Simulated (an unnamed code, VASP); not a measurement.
**PtS2 in VASP and in the unnamed code**

```
Pt S
1.0
     1.53399    0.88565    5.89908
    -1.53399    0.88565    5.89908
     0.00000   -1.77130    5.89908
Pt S
1 2
Direct
  0.99700 0.99700 0.99700
  0.74880 0.74880 0.74880
  0.58551 0.58551 0.58551
```

Alike in both runs: task single point; functional PBE; k mesh 6 × 6 × 6; occupations gaussian, width 0.1 eV; no spin polarisation.

```csv
,VASP,unnamed code
version,VASP 6.6.1,unnamed code
potentials or method,"VASP PAW PBE potentials, release 64 (Pt, S)","scalar-relativistic, plane waves, PAW"
plane-wave cutoff (eV),520,420
valence electrons in the cell,22,30
```

|  | VASP | unnamed code | unnamed code less VASP |
| --- | --- | --- | --- |
| gap on the k mesh at the Fermi level (eV) | none | none | - |
| pressure (GPa) | 43.7 | 44.2 | +0.53 |
| largest component of the traceless stress (GPa) | 5.94 | 5.93 | -0.012 |
| rms of the force components (eV/Å) | 1.634 | 1.657 | +0.0235 |

Atom by atom the forces differ by 0.024 eV/Å (rms over components). A gap of «none» marks a metal or a gap that the smearing closes. The functional is the same, so the differences come from potentials, cutoffs and numerics. The two sets of potentials don't hold the same shells in valence.

Caveats: the k mesh is coarse (spacing up to 0.40 Å⁻¹), so the values aren't converged; so large a pressure means that the cell lies far from this level's equilibrium, or that cutoff or potentials fall short (VASP); forces of over 1 eV/Å show positions far from the minimum, so gaps and moduli don't describe the material at rest. Spin-orbit coupling is left out, which matters for the levels of Pt.

Cost of the runs:

- unnamed code: 5.8 s of wall time on 1 thread (processor not recorded), started by `dft run input.yaml --threads 1 --pin off --max-ram 1331MiB --backend cpu --events-out ev --progress --plain --runs-dir out`.

Each time is that of a single run on a host shared with other jobs, which can slow it. A run may also have computed things that aren't shown. The unnamed code was a development build.
